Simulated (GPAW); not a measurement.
The system is Cs2AgBiBr6.

```
Bi Cs Ag Br
1.0
     0.00000    5.61610    5.61610
     5.61610    0.00000    5.61610
     5.61610    5.61610    0.00000
Bi Cs Ag Br
1 2 1 6
Direct
  0.00000 0.00000 0.00000
  0.75000 0.75000 0.75000
  0.25000 0.25000 0.25000
  0.50000 0.50000 0.50000
  0.74945 0.74945 0.25055
  0.25055 0.25055 0.74945
  0.74945 0.25055 0.25055
  0.74945 0.25055 0.74945
  0.25055 0.74945 0.74945
  0.25055 0.74945 0.25055
```

```yaml
Program: GPAW 26.7.0
Task: relaxation of cell and atoms
Functional: PBEsol
Potentials_or_basis: PAW data sets generated in the run's folder for this functional
Cutoff: 600 eV
Basis: pw
k_mesh: 3 × 3 × 3
Occupations: fermi-dirac, width 0.05 eV
Spin: no spin polarisation
```

At the start: pressure 0.0 GPa; volume 35.43 Å³/atom.

Question: Where does the relaxation end?

Answer: Over 8 steps the energy falls by 3.1 meV/atom and the volume is 35.08 Å³/atom (-1.0 %); space group Fm-3m (No. 225, to 0.05 Å).

Step by step:
```tsv
step	energy change (eV)	largest force (eV/Å)	pressure (GPa)	volume (Å³)
1	0.0000	0.2897	0.02	354.27
2	-0.0067	0.2523	-0.02	354.28
3	-0.0283	0.0062	-0.24	354.23
4	-0.0285	0.0004	-0.24	354.14
5	-0.0291	0.0224	-0.21	353.49
6	-0.0298	0.0329	-0.15	352.50
7	-0.0305	0.0253	-0.05	351.24
8	-0.0307	0.0080	0.00	350.79
```

Final structure:
```
CELL_PARAMETERS angstrom
0.00000 5.59764 5.59764
5.59764 0.00000 5.59764
5.59764 5.59764 0.00000
ATOMIC_POSITIONS crystal
Bi 0.00000 0.00000 0.00000
Cs 0.75000 0.75000 0.75000
Cs 0.25000 0.25000 0.25000
Ag 0.50000 0.50000 0.50000
Br 0.74620 0.74620 0.25380
Br 0.25380 0.25380 0.74620
Br 0.74620 0.25380 0.25380
Br 0.74620 0.25380 0.74620
Br 0.25380 0.74620 0.74620
Br 0.25380 0.74620 0.25380
```

Caveat: the real-space grid changes only in steps as the cell moves.

Time and hardware: the PBEsol cell relaxation behind this (10 atoms in its input) took 12 min (wall time) on one thread of Arm Neoverse V1. The host was shared with other jobs, which can slow a run.
